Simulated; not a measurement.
The system is Cd2SeS.

```
Cd Se S
1.0
     4.29765    0.00000    0.00000
    -2.14883    3.72188    0.00000
     0.00000    0.00000    7.00787
Cd Se S
2 1 1
Direct
  0.33333 0.66667 0.00964
  0.00000 0.00000 0.49023
  0.33333 0.66667 0.62575
  0.00000 0.00000 0.12238
```

The cell comes from a database or a generator and needn't be the stable form of this composition.

* Program: an electronic-structure code
* Task: relaxation of cell and atoms
* Functional: r2SCAN
* Potentials or basis: built-in PAW
* Cutoff: 500 eV (not typed: the program's choice for these potentials)
* k mesh: 7 × 7 × 4
* Occupations: fermi-dirac, width 0.05 eV
* Spin: no spin polarisation

At the start: volume 28.02 Å³/atom.

**Question.** Where does the relaxation end?

**Answer.** It ends after 4 steps and the volume is 27.11 Å³/atom (-3.3 %); space group P3m1 (No. 156, to 0.05 Å).

Step by step:
| step | energy change (eV) | largest force (eV/Å) | volume (Å³) |
| --- | --- | --- | --- |
| 1 | 0.0000 | 0.0246 | 112.09 |
| 2 | -0.0192 | 0.0675 | 107.12 |
| 3 | -0.0220 | 0.0036 | 108.44 |
| 4 | -0.0211 | 0.0036 | 108.44 |

Final structure:
```yaml
crystal:
  lattice:
    - [4.25064, 0.00000, 0.00000]
    - [-2.12532, 3.68117, 0.00000]
    - [0.00000, 0.00000, 6.93025]
  atoms:
    - { symbol: Cd, position: [0.33333, 0.66667, 0.01059] }
    - { symbol: Cd, position: [0.00000, 0.00000, 0.48931] }
    - { symbol: Se, position: [0.33333, 0.66667, 0.62639] }
    - { symbol: S, position: [0.00000, 0.00000, 0.12170] }
```

Caveat: the plane-wave basis is chosen anew once the cell has moved, so the energies of steps on either side of that aren't comparable; the PAW data sets come from PBE, with cores solved anew for the run's functional, which leaves a small shift of forces and pressure.

Timing: the r2SCAN cell relaxation behind this (4 atoms in its input) took 14 s of wall time on 2 threads of AMD EPYC 9R45 (Zen 5), with a peak memory of 0.7 GiB. The command was `dft run input.yaml --threads 2 --pin off --max-ram 5632MiB --backend cpu --events-out ev --progress --plain --runs-dir out`. The host was shared, and the program was a development build.
